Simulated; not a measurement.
## InP: the effect of functional

InP:

```
In P
1.0
     4.22296    0.00000    0.00000
    -2.11148    3.65719    0.00000
     0.00000    0.00000    6.93000
In P
2 2
Direct
  0.33333 0.66667 0.00020
  0.66667 0.33333 0.50020
  0.33333 0.66667 0.37480
  0.66667 0.33333 0.87480
```

Measurements of this composition are mostly on another form, of space group No. 216.

The cell isn't the ideal one: volume scaled by 1.04.

Alike in all runs:

| Property | Result |
| --- | --- |
| Program | unnamed code |
| Task | single point |
| Potentials or basis | all-electron LAPW, scalar-relativistic |
| Basis error allowed | 0.002 eV/atom |
| k mesh | 7 × 7 × 4 |
| Occupations | fermi-dirac, width 0.05 eV |
| Spin | no spin polarisation |

```tsv
functional	cutoff	gap on the mesh (eV)	pressure (GPa)
LDA	213 eV (chosen from the basis error)	0.20	-4.7
PBEsol	213 eV (chosen from the basis error)	0.34	-3.1
r2SCAN	212 eV (chosen from the basis error)	?	?
```

What does the run with functional r2SCAN give?

gap on the mesh 0.87 eV; pressure -2.4 GPa.

Caveats: spin-orbit coupling is left out, which moves the levels of the heavy elements.

Wall time of the runs with 4 atoms in the input: LDA single point, 19 s; PBEsol single point, 21 s; r2SCAN single point, 23 s. They ran on 2 threads of Arm Neoverse V1. This isn't a like-for-like benchmark. The hosts were shared with other jobs. The program was a development build.
